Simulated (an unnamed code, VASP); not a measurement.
**BP (F-43m) in two plane-wave programs**

One calculation is typed for both programs; each brings its own data sets. How far apart do they land? The cell is taken from a series of runs on this material, whose earlier steps may have relaxed, scaled, displaced or heated it; both programs get it as it stands.

Main program and level: unnamed code; plane waves, with VASP 6.6.1 beside it; r2SCAN.

## (1) Set-up

It takes space group F-43m (No. 216, cubic). Conventional cell: a = 4.536 Å, b = 4.536 Å, c = 4.536 Å, α = 90.00°, β = 90.00°, γ = 90.00°. B has 4 P at 1.96 to 1.97 Å nearest. Nearest to P lie 4 B at 1.96 to 1.97 Å. Farther neighbours are not listed. That group holds within 0.01 Å; judged at 0.001 Å it is R3m (No. 160).

## (2) the unnamed code: single point, r2SCAN, pair 1

The unnamed code runs on its PAW soft_1 files.

With cell and atoms fixed, the geometry can't cause a difference; cores, projectors, grids and the points listed under the comparison can.

Contents of input.yaml:

```yaml
crystal:
  lattice:
    - [0.0, 2.26818541, 2.26818541]
    - [2.26818541, 0.0, 2.26818541]
    - [2.26818541, 2.26818541, 0.0]
  atoms:
    - { symbol: B, position: [6.372001017712e-05, 6.372001017712e-05, 0.0001280024071642] }
    - { symbol: P, position: [0.7499362799898, 0.7499362799898, 0.7498719975928] }
basis:
  ecutwfc: 500.0
  ecutrho_ratio: 4
  xc_grid: 2
  fft_grid_basis: typed
  precision: f64
kpoints:
  mp_grid: { grid: [6, 6, 9] }
  band_path: { path: [VBM, CBM], npoints: 1 }
hamiltonian:
  xc: r2scan
  pseudopotentials:
    kind: paw
    paw: { folder: soft_1, B: "soft_1/B.paw", P: "soft_1/P.paw" }
scf:
  max_iter: 60
  self_checks: high
  occupations: { method: fermi_dirac, width: 0.01 }
output:
  forces: true
checkpoint:
  write: "../host.point.run"
  compress: false
  write_wavefunctions: true
  write_every: 100000
```

Command:

```sh
$ dft run input.yaml --threads 4 --pin off --max-ram 7536MiB --backend cpu --events-out ev --progress --plain --runs-dir out
```

Numbers of over 12 decimals in the logs are rounded to 6 here.

The program printed:

```text
Engine: dft, aarch64-unknown-linux-gnu
Pseudopotentials: kind: paw
Pseudopotential: B, paw, valence charge 3, recommended cutoff 500 eV (meta_gga), soft_1/B.paw
Pseudopotential: P, paw, valence charge 5, recommended cutoff 500 eV (meta_gga), soft_1/P.paw
Functional definition: r2SCAN
  parameter k0 = 0.174
  parameter k1 = 0.065
  parameter a1 = 4.9479
  exchange = r2scan_x(k0 = k0, k1 = k1, a1 = a1)
  correlation = r2scan_c
Crystal: 2 atoms, lattice volume = 23.338 Å³
Basis set: ecut = 500 eV, 609 PW (Γ), exchange–correlation on 48×48×48 points (8 copies of the dense FFT grid, shifted against one another)
Bands: 8, of which v1, the nominal top of the filled ones, is band 4 counted from 1 (3 counted from 0)
Symmetry: 2 space group operations
Space group: Cm (ITA 8), of the structure as read, at distance tolerance 2.9e-5 Å
k-points: 97 of 324 (time reversal used)
Non-local potential: B, projectors of the file, l = 0: 2, l = 1: 2, l = 2: 1
Non-local potential: P, projectors of the file, l = 0: 2, l = 1: 2, l = 2: 1
PAW form: soft (Blöchl's): semilocal exchange-correlation on the pseudo side does not see the compensation charge
PAW frozen core: B, regenerated for the run's functional (the file was generated under x = pbe(κ = 0.804, μ = 0.219515), c = pbe(β = 0.066725))
PAW frozen core: P, regenerated for the run's functional (the file was generated under x = pbe(κ = 0.804, μ = 0.219515), c = pbe(β = 0.066725))
PAW one-centre angular grid: B, 302 points (default); XC on 223 of its mesh's 2233 points in the sphere
PAW one-centre angular grid: P, 302 points (default); XC on 160 Gauss nodes
Initial density: superposition of atomic densities (chi_scale 0.1, normalization cell, long waves kept (reshape's long-wave potential 0.00 eV rms))
Initial wavefunctions: pseudopotential atomic-orbital guess
Functional: x = r2scan, c = r2scan; τ floored in thin density (d = 2e-4 eV/Å³)
SCF iter   1: F=—  HF=-917.075740 eV  |F-HF|=—  |Δ(HF+E_count)|=         —  Δρ=8.67e-2  dr2=1.89e0  dr2_τ=2.15e-1  ethr=3.10e-3  ⟨swp⟩=6.2  Hψ=7384  notcnv=0
preconditioner: auto → none  [insulator: Δε(μ)=2.006 eV  Ē_g=13.754 eV  σ=0.010 eV  W_gap=1.00  n_scr=0 (ndim 8)  ℏωp=21.7 eV  f_vac=0.000  D(μ)=0.00/eV (n_scr^D=0)  ε∞_Penn≈3.5]
SCF iter   2: F=—  HF=-916.672890 eV  |F-HF|=—  |Δ(HF+E_count)|=   4.03e-1  Δρ=3.10e-2  dr2=1.54e-1  dr2_τ=1.34e-2  ethr=3.10e-3  ⟨swp⟩=2.6  Hψ=2294  notcnv=0
SCF iter   3: F=—  HF=-916.677923 eV  |F-HF|=—  |Δ(HF+E_count)|=   5.03e-3  Δρ=1.11e-2  dr2=1.80e-2  dr2_τ=1.07e-3  ethr=1.93e-3  ⟨swp⟩=2.0  Hψ=1164  notcnv=0
SCF iter   4: F=—  HF=-916.679591 eV  |F-HF|=—  |Δ(HF+E_count)|=   1.67e-3  Δρ=1.46e-3  dr2=2.78e-4  dr2_τ=1.34e-5  ethr=2.25e-4  ⟨swp⟩=3.2  Hψ=1554  notcnv=0
SCF iter   5: F=—  HF=-916.679671 eV  |F-HF|=—  |Δ(HF+E_count)|=   7.93e-5  Δρ=1.07e-4  dr2=2.60e-6  dr2_τ=1.02e-7  ethr=3.47e-6  ⟨swp⟩=2.9  Hψ=1530  notcnv=0
SCF iter   6: F=-916.679671 eV  HF=-916.679671 eV  |F-HF|=1.41e-8  |Δ(HF+E_count)|=   5.01e-8  Δρ=1.13e-5  dr2=1.02e-8  dr2_τ=4.68e-10  ethr=1.25e-9  ⟨swp⟩=7.9  Hψ=4889  notcnv=0
SCF 1 converged in 6 iterations: F = -916.679671 eV  dr2 = 1.02e-8
  greatest PAW one-centre occupation: 0.762 electrons in one spin orbital (limit 2), on the P atom at site 1 (counted from 0), in its partial waves of l = 0
NSCF: frozen V_eff on 68 k-points
NSCF: frozen V_eff on 68 k-points
[...]
SCF converged after 6 iterations
Free energy (F): -916.679671 eV
Harris-Foulkes:  -916.679671 eV  (|F-HF|=1.41e-8)
Internal energy: -916.679671 eV  (E = F + TS)
E sigma→0 (E₀):  -916.679671 eV
Fermi energy:    9.986679 eV
--- Per-component energies (eV) ---
  E_band       = 19.011826
  E_kinetic    = 120.806573
  E_local      = -60.585949  (includes V_loc(G=0)·N_el)
  E_nonlocal   = 38.831351
  E_hartree    = 17.145555
  E_xc         = -101.545765
  E_vxc        = -109.043242  (∫ρ·V_xc dr)
  E_paw        = -645.628139  (= ΣΔE_a)
  E_vpaw       = -10.229885  (= ΣTr[D̂ρ^β])
  E_aug_tail   = 0.000000  (compensation charges beyond the density's cutoff)
  E_vtau       = 4.942221  (kinetic-family band-sum trace: ∫τ·v_τ [+ j·A + Jᵃ·Aᵃ] dr)
  E_ewald      = -285.594013
  E_core_change = -0.109284  (= ΣΔE_core)
  E_smearing   = -0.000000  (= −TS)
  E_closure    = 0.000000  (closes the sum)
  Σ components = -916.679671   (vs F -916.679671, Δ=0.00e0)
--- Forces (eV/Å), atoms counted from 1 ---
  atom   1  B     -0.02077775    -0.02077775    -0.00790247
  atom   2  P      0.02078345     0.02078345     0.00790150
  max |Σ_I F_I| component: 5.70e-6 eV/Å
--- Band table (eV; the first three rows and the last of 97) ---
  k-point 0: bands = ["-7.0573", "9.2230", "9.2248", "9.2425", "12.8193", "12.8308", "12.8336", "17.2178"]
  k-point 1: bands = ["-6.8234", "7.5951", "8.8490", "8.8633", "13.3415", "13.3520", "13.3833", "17.8792"]
  k-point 2: bands = ["-6.1335", "4.8139", "8.1861", "8.1989", "13.5736", "14.1504", "14.1630", "19.2852"]
  k-point 96: bands = ["-3.5471", "-0.2020", "7.0602", "7.2324", "13.4822", "14.2364", "14.4401", "20.2300"]
```

The job ended after 4 s (4 threads of Arm Neoverse V1, shared host; peak memory 0.3 GiB).

In the SCF lines HF is the Harris–Foulkes energy and dr2 the Hartree energy of the density residual, in eV; the loop may stop once dr2 is under the threshold and the program's other checks hold. Hψ counts applications of the Hamiltonian.

## (3) VASP: single point, r2SCAN, pair 1

The same cell, functional, mesh and smearing now go to VASP, with its own data sets.

Lines of VASP's logs that name or quote its potential files are left out.

Contents of INCAR:

```
SYSTEM = BP
PREC = Accurate
ENCUT = 460
EDIFF = 1E-06
NELM = 120
ISMEAR = -1
SIGMA = 0.01
LREAL = .FALSE.
ALGO = Normal
METAGGA = R2SCAN
LASPH = .TRUE.
NBANDS = 10
LORBIT = 11
LWAVE = .FALSE.
LCHARG = .FALSE.
ISIF = 2
GGA_COMPAT = .FALSE.
EFERMI = MIDGAP
LMIXTAU = .TRUE.
KPAR = 4
```

Contents of POSCAR:

```
BP
1.0
    0.0000000000      2.2681854100      2.2681854100
    2.2681854100      0.0000000000      2.2681854100
    2.2681854100      2.2681854100      0.0000000000
B P
1 1
Direct
    0.0000637200      0.0000637200      0.0001280024
    0.7498934251      0.7498934251      0.7499577075
```

Contents of KPOINTS:

```
Automatic mesh
0
Gamma
6 6 9
0 0 0
```

The projector-augmented-wave data sets are B and P (PBE family, release 64).

Command:

```sh
$ mpirun -np 4 vasp_std
```

The program printed:

```text
[banner, memory and clock lines left out]
running    4 mpi-ranks, on    1 nodes
 distrk:  each k-point on    1 cores,    4 groups
 distr:  one band on    1 cores,    1 groups

 POSCAR found type information on POSCAR B P
 POSCAR found :  2 types and       2 ions
|                                                                             |
|               ----> ADVICE to this user running VASP <----                  |
|                                                                             |
|     You enforced a specific xc type in the INCAR file but a different       |
|     [... a line on the potential file left out ...]
|     I HOPE YOU KNOW WHAT YOU ARE DOING!                                     |
|                                                                             |

 LDA part: xc-table for (None), standard interpolation
|                                                                             |
|           W    W    AA    RRRRR   N    N  II  N    N   GGGG   !!!           |
|           W    W   A  A   R    R  NN   N  II  NN   N  G    G  !!!           |
|           W    W  A    A  R    R  N N  N  II  N N  N  G       !!!           |
|           W WW W  AAAAAA  RRRRR   N  N N  II  N  N N  G  GGG   !            |
|           WW  WW  A    A  R   R   N   NN  II  N   NN  G    G                |
|           W    W  A    A  R    R  N    N  II  N    N   GGGG   !!!           |
|                                                                             |
|     Your reciprocal lattice and k-lattice belong to different lattice       |
|     classes:                                                                |
|                                                                             |
|        The reciprocal lattice is body-centered cubic,                       |
|        whereas your k-lattice is body-centered orthorhombic.                |
|                                                                             |
|     Results are often still useful ...                                      |
|                                                                             |

 POSCAR, INCAR and KPOINTS ok, starting setup
 FFT: planning ... GRIDC
 FFT: planning ... GRID_SOFT
 FFT: planning ... GRID
 WAVECAR not read
 entering main loop
       N       E                     dE             d eps       ncg     rms          rms(c)
DAV:   1     0.192643291013E+01    0.19264E+01   -0.38968E+03  1796   0.676E+02
DAV:   2    -0.186989523623E+02   -0.20625E+02   -0.19659E+02  2568   0.108E+02
DAV:   3    -0.191665542635E+02   -0.46760E+00   -0.46691E+00  2178   0.150E+01
DAV:   4    -0.191683245070E+02   -0.17702E-02   -0.17700E-02  2138   0.106E+00
DAV:   5    -0.191683324170E+02   -0.79100E-05   -0.79098E-05  2160   0.675E-02    0.794E+00
DAV:   6    -0.172722630625E+02    0.18961E+01   -0.12015E+00  2094   0.644E+00    0.494E+00
DAV:   7    -0.171593673192E+02    0.11290E+00   -0.39801E-01  1832   0.381E+00    0.119E+00
DAV:   8    -0.171633788130E+02   -0.40115E-02   -0.21527E-01  1804   0.366E+00    0.537E-01
DAV:   9    -0.172535274945E+02   -0.90149E-01   -0.11596E-02  2098   0.854E-01    0.352E-01
DAV:  10    -0.172612600761E+02   -0.77326E-02   -0.67428E-04  1990   0.209E-01    0.321E-01
DAV:  11    -0.172992406309E+02   -0.37981E-01   -0.79232E-03  1794   0.843E-01    0.995E-02
DAV:  12    -0.173014176696E+02   -0.21770E-02   -0.36859E-03  2042   0.518E-01    0.546E-02
DAV:  13    -0.173014731741E+02   -0.55505E-04   -0.64336E-05  1990   0.675E-02    0.449E-02
DAV:  14    -0.173014935723E+02   -0.20398E-04   -0.12303E-05  2136   0.302E-02    0.720E-02
DAV:  15    -0.173016546546E+02   -0.16108E-03   -0.12054E-04  1836   0.932E-02    0.989E-03
DAV:  16    -0.173016565529E+02   -0.18983E-05   -0.30491E-06  2070   0.169E-02    0.975E-03
DAV:  17    -0.173016563506E+02    0.20230E-06   -0.15305E-07  1032   0.452E-03
   1 F= -.17301656E+02 E0= -.17301656E+02  d E =0.000000E+00
```

Parts of OUTCAR (step 3):

```text
ion  position               nearest neighbor table
   1  0.000  0.000  0.000-   2 1.96   2 1.96   2 1.96   2 1.97
   2  0.750  0.750  0.750-   1 1.96   1 1.96   1 1.96   1 1.97

  LATTYP: Found a face centered cubic cell.
 ALAT       =     4.5363708200

 Subroutine GETGRP returns: Found  6 space group operations
 (whereof  2 operations were pure point group operations)

The static configuration has the point symmetry C_1h.
 The point group associated with its full space group is C_3v.

 Found     89 irreducible k-points:

   k-points           NKPTS =     89   k-points in BZ     NKDIM =     89   number of bands    NBANDS=     10

   dimension x,y,z NGX =    24 NGY =   24 NGZ =   24
   dimension x,y,z NGXF=    48 NGYF=   48 NGZF=   48

   ENCUT  =  460.0 eV  33.81 Ry    5.81 a.u.   5.61  5.61  5.61*2*pi/ulx,y,z

   NELECT =       8.0000    total number of electrons

 k-points in reciprocal lattice and weights: Automatic mesh
   0.00000000  0.00000000  0.00000000       0.003
   0.16666667  0.00000000  0.00000000       0.012
   0.33333333  0.00000000  0.00000000       0.019
   0.50000000  0.00000000  0.00000000       0.006
   0.16666667  0.16666667  0.00000000       0.006
   0.33333333  0.16666667  0.00000000       0.025
   0.50000000  0.16666667  0.00000000       0.012
  -0.33333333  0.16666667  0.00000000       0.025
  -0.16666667  0.16666667  0.00000000       0.006
[...]
-0.16666667 -0.33333333  0.44444444       0.012
  -0.16666667 -0.16666667  0.44444444       0.006

 average (electrostatic) potential at core
       1 -26.0522       2 -84.2993

 E-fermi :   8.1793

 k-point     1 :       0.0000    0.0000    0.0000
  band No.  band energies     occupation
      1      -8.8650      2.00000
      2       7.3989      2.00000
      3       7.3989      2.00000
      4       7.4175      2.00000
      5      11.0367      0.00000
      6      11.0497      0.00000
      7      11.0497      0.00000
      8      15.4329      0.00000
      9      19.8155      0.00000
    ...

 k-point     2 :       0.1667    0.0000    0.0000
  band No.  band energies     occupation
      1      -8.3414      2.00000
      2       4.4156      2.00000
      3       6.6946      2.00000
      4       6.7084      2.00000
      5      11.7629      0.00000
      6      12.0038      0.00000
      7      12.0159      0.00000
      8      16.7830      0.00000
      9      18.8709      0.00000
    ...

 k-point     3 :       0.3333    0.0000    0.0000
  band No.  band energies     occupation
      1      -6.8507      2.00000
      2       0.3173      2.00000
      3       5.8409      2.00000
      4       5.8537      2.00000
      5      11.6674      0.00000
      6      12.5851      0.00000
      7      12.6018      0.00000
      8      18.3289      0.00000
      9      19.9223      0.00000
    ...

  Total       -0.0559618     -0.0559618     -0.0559618      0.0013228      0.0013228      0.0013228
  in kB       -3.8418154     -3.8418154     -3.8418154      0.0908115      0.0908115      0.0908115
  external PRESSURE =      -3.8418154 kB  Pullay stress =       0.0000000 kB

  energy-cutoff  :      460.00
  volume of cell :       23.34
      direct lattice vectors                 reciprocal lattice vectors
     0.000000000  2.268185410  2.268185410    -0.220440533  0.220440533  0.220440533
     2.268185410  0.000000000  2.268185410     0.220440533 -0.220440533  0.220440533
     2.268185410  2.268185410  0.000000000     0.220440533  0.220440533 -0.220440533

 POSITION                                       TOTAL-FORCE (eV/Angst)
 -----------------------------------------------------------------------------------
      0.00043      0.00043      0.00029        -0.016472     -0.016472     -0.016472
      3.40194      3.40194      3.40179         0.016472      0.016472      0.016472
 -----------------------------------------------------------------------------------
    total drift:                               -0.000015     -0.000015     -0.000014

  FREE ENERGIE OF THE ION-ELECTRON SYSTEM (eV)
  ---------------------------------------------------
  free  energy   TOTEN  =       -17.3016563506 eV

  energy  without entropy=      -17.3016563506  energy(sigma->0) =      -17.30165635

 total charge
# of ion       s       p       d       tot
------------------------------------------
    1        0.678   1.272   0.000   1.950
    2        0.985   1.590   0.000   2.574
--------------------------------------------------
tot          1.663   2.861   0.000   4.524

[... 3 further parts left out ...]
```

The run ends at a pressure of -0.38 GPa, with forces up to 0.029 eV/Å.

## (4) Side by side

Known differences besides the potentials themselves: VASP keeps PBE cores, the unnamed code makes them for the functional; the cutoff is 500 eV in the unnamed code and 460 eV in VASP. Total energies have different zeros and are not compared.

The two programs side by side:

```tsv
quantity	unnamed code	VASP	difference
gap on the k mesh (eV)	1.486	1.524	-0.038
```

The largest component of a force difference here is 9 meV/Å. A gap on the mesh is an upper bound, since the band edges may lie between its points.

(Continued in part 2 of 2.)

[Lines on the potential files, build, host, timing and source positions are cut from VASP's logs without a mark.]

[Logs are printed without paths, hosts, clocks, repeated set-up lines and the standing remarks that a program may print on its own settings, such as how far it seeks lower states.]

[Hosts, paths, dates, database ids (printed as entryN), source tags and the programs' standing remarks are cut or masked in the printed files.]

[VASP runs that did not converge can be left out without a line of their own.]
